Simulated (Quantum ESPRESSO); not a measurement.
## MnNi3 in Quantum ESPRESSO: the effect of starting spin order

The system is MnNi3.

```xyz
4
Lattice="3.5930 0.0000 0.0000 0.0000 3.5930 0.0000 0.0000 0.0000 3.5930" Properties=species:S:1:pos:R:3 pbc="T T T"
Ni    1.7965    1.7965    0.0000
Ni    1.7965    0.0000    1.7965
Ni    0.0000    1.7965    1.7965
Mn    0.0000    0.0000    0.0000
```

Alike in all runs:

* Program: Quantum ESPRESSO 7.5
* Task: projected density of states
* Functional: PBEsol
* Potentials or basis: GBRV 1.5 PBEsol
* Cutoff: 612 eV
* Density cutoff: 4898 eV
* k mesh: 3 × 3 × 3
* Occupations: fermi-dirac, width 0.05 eV

| starting spin order | spin | starting moments | energy over the lowest run (meV/atom) | pressure (GPa) | final net moment (μB) | final largest site moment (μB) |
| --- | --- | --- | --- | --- | --- | --- |
| no spin | no spin polarisation | - | ? | ? | ? | ? |
| fm | collinear spin, ferromagnetic start | [1.0, 1.0, 1.0, 4.0] μB | 0.0 | -14.5 | 4.75 | 3.07 |
| afm | collinear spin, antiferromagnetic start | [1.0, -1.0, 1.0, -4.0] μB | 0.0 | -14.5 | -4.75 | 3.07 |
| ferri | collinear spin, ferrimagnetic start | [1.0, -0.5, 1.0, -2.0] μB | 0.0 | -14.6 | -4.75 | 3.07 |
| random | collinear spin, random start | [-0.38, 1.13, -1.03, 2.55] μB | 0.0 | -14.5 | 4.75 | 3.07 |

Q: What does the run with starting spin order no spin give?

A: Energy over the lowest run 344.6 meV/atom; pressure -21.6 GPa; final net moment 0.00 μB; final largest site moment 0.00 μB.

Caveats: all runs use coarse meshes.

Cost: 5 timed runs behind this (inputs of 4 atoms) needed 20 to 75 s of wall time each (median 53 s), on 2 MPI ranks of Arm Neoverse V2. The hosts were shared, so the times are rough.
